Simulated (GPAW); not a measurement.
Cd2SeS:

```
CELL_PARAMETERS angstrom
4.29765 0.00000 0.00000
-2.14883 3.72188 0.00000
0.00000 0.00000 7.00787
ATOMIC_POSITIONS crystal
Cd 0.33333 0.66667 0.00964
Cd 0.00000 0.00000 0.49023
Se 0.33333 0.66667 0.62575
S 0.00000 0.00000 0.12238
```

The cell comes from a database or a generator and needn't be the stable form of this composition.

* Program: GPAW 26.7.0
* Task: relaxation of cell and atoms
* Functional: PBEsol
* Potentials or basis: PAW data sets generated in the run's folder for this functional
* Cutoff: 600 eV
* Basis: pw
* k mesh: 5 × 5 × 3
* Occupations: fermi-dirac, width 0.05 eV
* Spin: no spin polarisation

At the start: pressure -3.1 GPa; volume 28.02 Å³/atom.

Problem. Where does the relaxation end?

Solution. Over 6 steps the energy falls by 17.6 meV/atom and the volume is 26.29 Å³/atom (-6.2 %); space group P3m1 (No. 156, to 0.05 Å).

Step by step:
```
step  energy change (eV)  largest force (eV/Å)  pressure (GPa)  volume (Å³)
   1              0.0000                0.0316           -3.12       112.09
   2             -0.0121                0.0305           -2.87       111.44
   3             -0.0695                0.0617            0.31       104.65
   4             -0.0702                0.0477           -0.02       105.25
   5             -0.0703                0.0415           -0.02       105.23
   6             -0.0705                0.0141            0.00       105.17
```

Final structure:
```cif
data_structure
_symmetry_space_group_name_H-M 'P 1'
_symmetry_Int_Tables_number 1
_cell_length_a 4.2073
_cell_length_b 4.2073
_cell_length_c 6.8602
_cell_angle_alpha 90.000
_cell_angle_beta 90.000
_cell_angle_gamma 120.000
_cell_volume 105.17
loop_
_atom_site_label
_atom_site_type_symbol
_atom_site_fract_x
_atom_site_fract_y
_atom_site_fract_z
_atom_site_occupancy
Cd1 Cd 0.33333 0.66667 0.01054 1
Cd2 Cd 0.00000 0.00000 0.48916 1
Se1 Se 0.33333 0.66667 0.62676 1
S1 S 0.00000 0.00000 0.12154 1
```

Caveat: the real-space grid changes only in steps as the cell moves.

Time and hardware: the PBEsol cell relaxation behind this (4 atoms in its input) took 95 s of wall time on one thread of Intel Xeon 6975P-C (Granite Rapids). The host was shared, so the time is rough.
